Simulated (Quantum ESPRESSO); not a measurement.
Runs of Quantum ESPRESSO 7.5 on AlIr. It takes space group Pm-3m (No. 221, cubic). Conventional cell: a = 2.995 Å, b = 2.995 Å, c = 2.995 Å, α = 90.00°, β = 90.00°, γ = 90.00°. Ir (site symmetry m-3m) is surrounded by 8 Al at 2.59 Å. Al (site symmetry m-3m) is surrounded by 8 Ir at 2.59 Å. The cell comes from a database or a generator and needn't be the stable form of this composition.

| task | level | potentials or basis | k mesh | cutoff (eV) | SCF threshold | form of the LDA correlation | symmetry | gap on the mesh (eV) | pressure (GPa) | V0 of scaled cells (Å³/atom) | B0 (GPa) |
| --- | --- | --- | --- | --- | --- | --- | --- | --- | --- | --- | --- |
| single point | PBEsol | GBRV 1.5 PBEsol | 9 × 9 × 9 | 612 | 4e-10 Ry | - | - | none | -1.3 | - | - |
| equation of state | LDA | GBRV 1.5 LDA | 9 × 9 × 9 | 612 | 4e-10 Ry | PZ81 | - | - | - | 13.11 | 259 |
| equation of state | PBEsol | GBRV 1.5 PBEsol | 9 × 9 × 9 | 612 | 4e-10 Ry | - | - | - | - | 13.36 | 246 |
| equation of state | r2SCAN | SG15 PBE 1.2 | 7 × 7 × 7 | 1020 | 1e-08 Ry | - | off | - | - | (a) | (b) |
| band structure | PBEsol | GBRV 1.5 PBEsol | 9 × 9 × 9 | 612 | 4e-10 Ry | - | - | none | -1.3 | - | - |

Alike in all rows: no spin polarisation; cell as given; smearing fermi-dirac 0.05 eV.

Fill in the values left out.

(a) 13.42; (b) 252.

Caveats: the potentials were made for another functional, which shifts forces and pressure (some runs); spin-orbit coupling is left out, which moves the levels of the heavy elements (some runs).

A k mesh can miss the band edges, and the runs leave out spin-orbit coupling on Ir.

A gap of «none» marks a metal or a gap under the smearing width.

Wall times with 2 atoms in the input: PBEsol single point, 9.8 s; PBEsol band structure, 13 s; LDA equation of state, 41 s; PBEsol equation of state, 49 s; r2SCAN equation of state, 7.8 min. They ran on 2 MPI ranks of Intel Xeon Platinum 8375C (Ice Lake). Launch command of the longest: `OMP_NUM_THREADS=1 mpirun -n 2 pw.x -nk 2 -in pw.in > pw.out`. Each time covers all that its run computed. The hosts were shared, so the times are rough.
